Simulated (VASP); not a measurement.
# C (Fd-3m) in VASP: notebook

Runs on C. Level: LDA. Tasks: single point.

All numbers are computed with VASP 6.6.1; they aren't measurements. Logs are shortened: lines on timing, memory, paths and dates and some standing lists are left out, and cuts for length are marked.

### 1 The undisturbed crystal

Symmetry: Fd-3m, No. 227, cubic system. Conventional cell: a = 3.567 Å, b = 3.567 Å, c = 3.567 Å, α = 90.00°, β = 90.00°, γ = 90.00°. Around C (site symmetry -43m) lie 4 C at 1.54 Å.

This isn't the form of C at room conditions, which is graphite.

### 2 Single point, LDA (grid = ENCUT=650 dk=0.45 cell=3x3x2 ISMEAR=0 SIGMA=0.05 LREAL=Auto EDIFF=1e-06)

INCAR reads:

```
SYSTEM = C
PREC     = Accurate       ! precision mode
ENCUT    = 650            ! plane-wave cutoff, eV
EDIFF    = 1E-6           ! SCF threshold, eV
ISMEAR   = 0              ! smearing method
SIGMA    = 0.05           ! smearing width, eV
LREAL    = Auto         
LASPH    = .TRUE.         ! aspherical terms in the spheres
NELM     = 120            ! most SCF steps
ALGO     = Fast           ! electronic algorithm
ISIF     = 2              ! what is computed and relaxed
LWAVE    = .FALSE.        ! write WAVECAR
LCHARG   = .FALSE.        ! write CHGCAR
GGA      = CA             ! functional
NBANDS   = 84             ! bands
NCORE    = 1            
KPAR     = 2
```

KPOINTS reads:

```
regular mesh
0
G
  3 3 4
  0 0 0
```

POSCAR reads:

```
C
1.0
    0.0000000000      5.3501100000      5.3501100000
    5.3501100000      0.0000000000      5.3501100000
    3.5667400000      3.5667400000      0.0000000000
C
36
Direct
    0.2500000000      0.2500000000      0.3750000000
    0.2500000000      0.2500000000      0.8750000000
    0.2500000000      0.5833333333      0.3750000000
    0.2500000000      0.5833333333      0.8750000000
    0.2500000000      0.9166666667      0.3750000000
    0.2500000000      0.9166666667      0.8750000000
    0.5833333333      0.2500000000      0.3750000000
    0.5833333333      0.2500000000      0.8750000000
    0.5833333333      0.5833333333      0.3750000000
    0.5833333333      0.5833333333      0.8750000000
    0.5833333333      0.9166666667      0.3750000000
    0.5833333333      0.9166666667      0.8750000000
    0.9166666667      0.2500000000      0.3750000000
    0.9166666667      0.2500000000      0.8750000000
    0.9166666667      0.5833333333      0.3750000000
    0.9166666667      0.5833333333      0.8750000000
    0.9166666667      0.9166666667      0.3750000000
    0.9166666667      0.9166666667      0.8750000000
    0.1666666667      0.1666666667      0.2500000000
    0.1666666667      0.1666666667      0.7500000000
    0.1666666667      0.5000000000      0.2500000000
    0.1666666667      0.5000000000      0.7500000000
    0.1666666667      0.8333333333      0.2500000000
    0.1666666667      0.8333333333      0.7500000000
    0.5000000000      0.1666666667      0.2500000000
    0.5000000000      0.1666666667      0.7500000000
    0.5000000000      0.5000000000      0.2500000000
    0.5000000000      0.5000000000      0.7500000000
    0.5000000000      0.8333333333      0.2500000000
    0.5000000000      0.8333333333      0.7500000000
    0.8333333333      0.1666666667      0.2500000000
    0.8333333333      0.1666666667      0.7500000000
    0.8333333333      0.5000000000      0.2500000000
    0.8333333333      0.5000000000      0.7500000000
    0.8333333333      0.8333333333      0.2500000000
    0.8333333333      0.8333333333      0.7500000000
```

Potentials or basis: VASP PAW LDA potentials, release 64 (C).

Command:

```console
> cat potpaw_LDA.64/C/POTCAR > POTCAR
> mpirun -np 4 vasp_std > vasp.out
```

OUTCAR:

```text
SYSTEM = C
   PREC = Accurate
   ENCUT = 650
   EDIFF = 1E-6
   ISMEAR = 0
   LREAL = Auto
   LASPH = .TRUE.
   NELM = 120
   ISIF = 2
   GGA = CA

 Found     14 irreducible k-points:

 Following reciprocal coordinates:
            Coordinates               Weight
  0.000000  0.000000  0.000000      1.000000
  0.333333  0.000000  0.000000      4.000000
  0.333333  0.333333  0.000000      2.000000
 -0.333333  0.333333  0.000000      2.000000
  0.000000  0.000000  0.250000      2.000000
  0.333333  0.000000  0.250000      4.000000
   k-points           NKPTS =     14   k-points in BZ     NKDIM =     14   number of bands    NBANDS=     84
   number of dos      NEDOS =    301   number of ions     NIONS =     36
   total plane-waves  NPLWV = 172032
   dimension x,y,z NGX =    64 NGY =   64 NGZ =   42
   dimension x,y,z NGXF=   128 NGYF=  128 NGZF=   84
   ions per type =              36
   NGX,Y,Z   is equivalent  to a cutoff of  14.06, 14.06, 13.84 a.u.
   NGXF,Y,Z  is equivalent  to a cutoff of  28.12, 28.12, 27.68 a.u.
 SYSTEM =  C
   PREC   = accura    normal or accurate (medium, high low for compatibility)
   ISTART =      0    job   : 0-new  1-cont  2-samecut
   ICHARG =      2    charge: 1-file 2-atom 10-const
   ISPIN  =      1    spin polarized calculation?
   LNONCOLLINEAR =      F non collinear calculations
   LSORBIT =      F    spin-orbit coupling
   LASPH  =      T    aspherical Exc in radial PAW
   ENCUT  =  650.0 eV  47.77 Ry    6.91 a.u.  15.73 15.73 10.49*2*pi/ulx,y,z
   NELM   =    120;   NELMIN=  2; NELMDL= -5     # of ELM steps
   EDIFF  = 0.1E-05   stopping-criterion for ELM
   LREAL  =      T    real-space projection
   EDIFFG = 0.1E-04   stopping-criterion for IOM
   NSW    =      0    number of steps for IOM
   IBRION =     -1    ionic relax: 0-MD 1-quasi-New 2-CG
   NFREE  =      0    steps in history (QN), initial steepest desc. (CG)
   ISIF   =      2    stress and relaxation
   ISYM   =      2    0-nonsym 1-usesym 2-fastsym
   POTIM  = 0.5000    time-step for ionic-motion
   TEBEG  =    0.0;   TEEND  =   0.0 temperature during run
   PSTRESS=    0.0 pullay stress
   NELECT =     144.0000    total number of electrons
   NUPDOWN=      -1.0000    fix difference up-down
   EMIN   =  10.00;   EMAX   =-10.00  energy-range for DOS
   EFERMI =   0.00;   METHOD = LEGACY
   ISMEAR =     0;   SIGMA  =   0.05  broadening in eV -4-tet -1-fermi 0-gaus
   EFERMI_NEDOS =   21; number of points for ismear=-14 and -15
   IALGO  =     68    algorithm
   IMIX   =      4    mixing-type and parameters
     AMIX     =   0.40;   BMIX     =  1.00
     AMIX_MAG =   1.60;   BMIX_MAG =  1.00
  volume/ion in A,a.u.               =       5.67        38.28
  Fermi-wavevector in a.u.,A,eV,Ry     =   1.457203  2.753714 28.891161  2.123440
  Thomas-Fermi vector in A             =   2.574032
   LORBIT       =      0    0 simple, 1 ext, 2 COOP (PROOUT), +10 PAW based schemes
   GGA     = CA    functional components
   LHFCALC =     F    Hartree Fock is set to
   AEXX    =    0.0000 exact exchange contribution
   IVDW    =     0    specifies the selected vdW correction
   LEPSILON=     F    determine dielectric tensor
   LRPA    =     F    only Hartree local field effects (RPA)
 non-spin polarized calculation
 RMM-DIIS sequential band-by-band and
 Gauss-broadening in eV      SIGMA  =   0.05
  energy-cutoff  :      650.00
  volume of cell :      204.19
 maximum number of plane-waves:      7705
   NGX = 31   NGY = 31   NGZ = 21

 number of electron     144.0000000 magnetization

 Free energy of the ion-electron system (eV)
  ---------------------------------------------------
  ext. energy  EPLUGINS =         0.00000000
  ---------------------------------------------------
  free energy    TOTEN  =      -364.42535772 eV

  energy without entropy =     -364.42535772  energy(sigma->0) =     -364.42535772

 E-fermi :   9.9421     XC(G=0): -13.4995

 val. band max:        9.7204642535   @ k =   0.0000   0.0000   0.0000
 cond. band min:      13.8447745663   @ k =   0.0000   0.0000   0.0000
 fundamental gap:      4.1243103127
 Fermi energy:         9.9421177995

 k-point     1 :       0.0000    0.0000    0.0000
  band No.  band energies     occupation
      1     -11.5965      2.00000
      2      -8.5798      2.00000
      3      -8.5798      2.00000
      4      -8.5798      2.00000
      5      -8.5798      2.00000
      6      -7.5795      2.00000
[... 76 lines left out ...]
     83      16.0069      0.00000
     84      17.8496      0.00000

 k-point     2 :       0.3333    0.0000    0.0000
  band No.  band energies     occupation
      1     -11.2554      2.00000
      2     -10.2395      2.00000
      3      -8.9049      2.00000
      4      -8.5690      2.00000
      5      -7.6116      2.00000
      6      -6.8840      2.00000
[... 76 lines left out ...]
     83      16.3741      0.00000
     84      16.5783      0.00000

 k-point     3 :       0.3333    0.3333    0.0000
  band No.  band energies     occupation
      1     -11.1419      2.00000
      2      -9.7895      2.00000
      3      -9.4578      2.00000
      4      -9.4578      2.00000
      5      -7.1009      2.00000
      6      -6.8889      2.00000
[... 76 lines left out ...]
     83      16.7834      0.00000
     84      17.0947      0.00000

 k-point     4 :      -0.3333    0.3333    0.0000
  band No.  band energies     occupation
      1     -10.6895      2.00000
      2     -10.3512      2.00000
      3     -10.3512      2.00000
      4      -8.0325      2.00000
      5      -6.7469      2.00000
      6      -6.7469      2.00000
[... 76 lines left out ...]
     83      16.0953      0.00000
     84      16.1418      0.00000

 k-point     5 :       0.0000    0.0000    0.2500
  band No.  band energies     occupation
      1     -11.1650      2.00000
      2      -8.8992      2.00000
      3      -8.8992      2.00000
      4      -8.6471      2.00000
      5      -8.2902      2.00000
      6      -7.8107      2.00000
[... 76 lines left out ...]
     83      16.3584      0.00000
     84      16.4053      0.00000

 k-point     6 :       0.3333    0.0000    0.2500
  band No.  band energies     occupation
      1     -11.0799      2.00000
      2      -9.4803      2.00000
      3      -9.3140      2.00000
      4      -8.5293      2.00000
      5      -7.9503      2.00000
      6      -7.2609      2.00000
[... 76 lines left out ...]
     83      17.2567      0.00000
     84      17.3318      0.00000

 [... further k-points ...]

------------------------ aborting loop because EDIFF is reached ----------------------------------------

  FORCE on cell =-STRESS in cart. coord.  units (eV):
  Direction    XX          YY          ZZ          XY          YZ          ZX
  --------------------------------------------------------------------------------------
  -------------------------------------------------------------------------------------
  Total      -16.0313482    -16.0313482    -16.0640704      0.0286334     -0.0063407     -0.0063407
  in kB     -125.7922132   -125.7922132   -126.0489725      0.2246761     -0.0497534     -0.0497534
  external PRESSURE =    -125.8777997 kB  Pullay stress =       0.0000000 kB

 VOLUME and BASIS-vectors are now :
 -----------------------------------------------------------------------------
  energy-cutoff  :      650.00
  volume of cell :      204.19
      direct lattice vectors                 reciprocal lattice vectors
     0.000000000  5.350110000  5.350110000    -0.093456022  0.093456022  0.093456022
     5.350110000  0.000000000  5.350110000     0.093456022 -0.093456022  0.093456022
     3.566740000  3.566740000  0.000000000     0.140184034  0.140184034 -0.140184034

 POSITION                                       TOTAL-FORCE (eV/Angst)
 -----------------------------------------------------------------------------------
      2.67505      2.67505      2.67505        -0.000492     -0.000492      0.000484
      4.45843      4.45843      2.67505        -0.000492     -0.000492      0.000484
      4.45842      2.67505      4.45842        -0.000492     -0.000492      0.000484
      6.24179      4.45843      4.45842        -0.000492     -0.000492      0.000484
      6.24180      2.67505      6.24180        -0.000492     -0.000492      0.000484
      8.02517      4.45843      6.24180        -0.000492     -0.000492      0.000484
[... 28 lines left out ...]
      5.35011      5.35011      8.91685         0.000492      0.000492     -0.000484
      7.13348      7.13348      8.91685         0.000492      0.000492     -0.000484
 -----------------------------------------------------------------------------------
    total drift:                                0.000008      0.000008      0.000001

  FREE ENERGIE OF THE ION-ELECTRON SYSTEM (eV)
  ---------------------------------------------------
  free  energy   TOTEN  =      -364.4253577160 eV

  energy  without entropy=     -364.4253577160  energy(sigma->0) =     -364.42535772
```

Wall time 3.6 min (4 MPI ranks of Intel Xeon Platinum 8259CL at 2.50GHz (Skylake/Cascade Lake), shared host); peak memory 0.33 GiB.

These settings aren't checked as converged: the numbers below hold their error.

What came out:

- Free energy: -364.4254 eV
- Pressure: -12.6 GPa
- Band gap on the k mesh: 4.12 eV

Caveat: an odd mesh through Γ misses points on the zone boundary, where band edges often lie.

### 3 Single point, LDA (grid = ENCUT=400 dk=1.6 cell=2x2x1 ISMEAR=0 SIGMA=0.05 LREAL=Auto EDIFF=1e-06)

INCAR reads:

```
SYSTEM = C
PREC = Accurate
ENCUT = 400
EDIFF = 1E-6
ISMEAR = 0
SIGMA = 0.05
LREAL = Auto
LASPH = .TRUE.
NELM = 120
ALGO = Fast
ISIF = 2
LWAVE = .FALSE.
LCHARG = .FALSE.
GGA = CA
NBANDS = 24
```

KPOINTS reads:

```
Automatic mesh
0
G
  2 2 2
  0 0 0
```

POSCAR reads:

```
C
1.0
    0.0000000000      3.5667400000      3.5667400000
    3.5667400000      0.0000000000      3.5667400000
    1.7833700000      1.7833700000      0.0000000000
C
8
Direct
    0.3750000000      0.3750000000      0.7500000000
    0.3750000000      0.8750000000      0.7500000000
    0.8750000000      0.3750000000      0.7500000000
    0.8750000000      0.8750000000      0.7500000000
    0.2500000000      0.2500000000      0.5000000000
    0.2500000000      0.7500000000      0.5000000000
    0.7500000000      0.2500000000      0.5000000000
    0.7500000000      0.7500000000      0.5000000000
```

Potentials or basis: VASP PAW LDA potentials, release 64 (C).

Command:

```console
> cat potpaw_LDA.64/C/POTCAR > POTCAR
> mpirun -np 1 vasp_std > vasp.out
```

It took 7.2 s on 1 thread of Intel Xeon Platinum 8488C (Sapphire Rapids), shared host; peak memory 0.13 GiB.

The run converged, but some of its settings lie outside the range that counts as converged, so its numbers aren't taken as properties of the crystal.

What came out:

- Free energy: -78.4854 eV
- Band gap on the k mesh: 4.34 eV

Caveat: the k mesh is coarse (spacing up to 1.53 Å⁻¹), so the values aren't converged; the cutoff is under 1.25 times the usual one of these potentials, so pressure, stress and relaxed cells hold a basis-set (Pulay) error; the result breaks the symmetry of the cell; the run breaks the cell's symmetry a little.

### 4 Single point, LDA (grid = ENCUT=400 dk=0.9 cell=2x2x1 ISMEAR=0 SIGMA=0.05 LREAL=Auto EDIFF=1e-06)

INCAR is that of step 3.

KPOINTS reads:

```
Automatic mesh
0
G
  4 4 4
  0 0 0
```

POSCAR is that of step 3.

Command:

```console
> cat potpaw_LDA.64/C/POTCAR > POTCAR
> mpirun -np 1 vasp_std > vasp.out
```

It took 20 s on 1 thread of Intel Xeon Platinum 8488C (Sapphire Rapids), shared host; peak memory 0.13 GiB.

The run converged, but some of its settings lie outside the range that counts as converged, so its numbers aren't taken as properties of the crystal.

Results:

```
Free energy            : -80.9012 eV
Band gap on the k mesh : 4.08 eV
```

Caveat: the k mesh is coarse (spacing up to 0.76 Å⁻¹), so the values aren't converged; the cutoff is under 1.25 times the usual one of these potentials, so pressure, stress and relaxed cells hold a basis-set (Pulay) error; the result breaks the symmetry of the cell; the run breaks the cell's symmetry a little.

### 5 Single point, LDA (grid = ENCUT=400 dk=0.6 cell=2x2x1 ISMEAR=0 SIGMA=0.05 LREAL=Auto EDIFF=1e-06)

INCAR is that of step 4.

KPOINTS reads:

```
Automatic mesh
0
G
  6 6 6
  0 0 0
```

POSCAR is that of step 4.

Command:

```console
> cat potpaw_LDA.64/C/POTCAR > POTCAR
> mpirun -np 1 vasp_std > vasp.out
```

Run time: 50 s. Hardware: 1 thread of Intel Xeon Platinum 8488C (Sapphire Rapids), shared host; peak memory 0.14 GiB.

These settings aren't checked as converged: the numbers below hold their error.

Results:

- Free energy: -80.9825 eV
- Band gap on the k mesh: 4.11 eV

Caveat: the k mesh is coarse (spacing up to 0.51 Å⁻¹), so the values aren't converged; the cutoff is under 1.25 times the usual one of these potentials, so pressure, stress and relaxed cells hold a basis-set (Pulay) error; the run breaks the cell's symmetry a little.
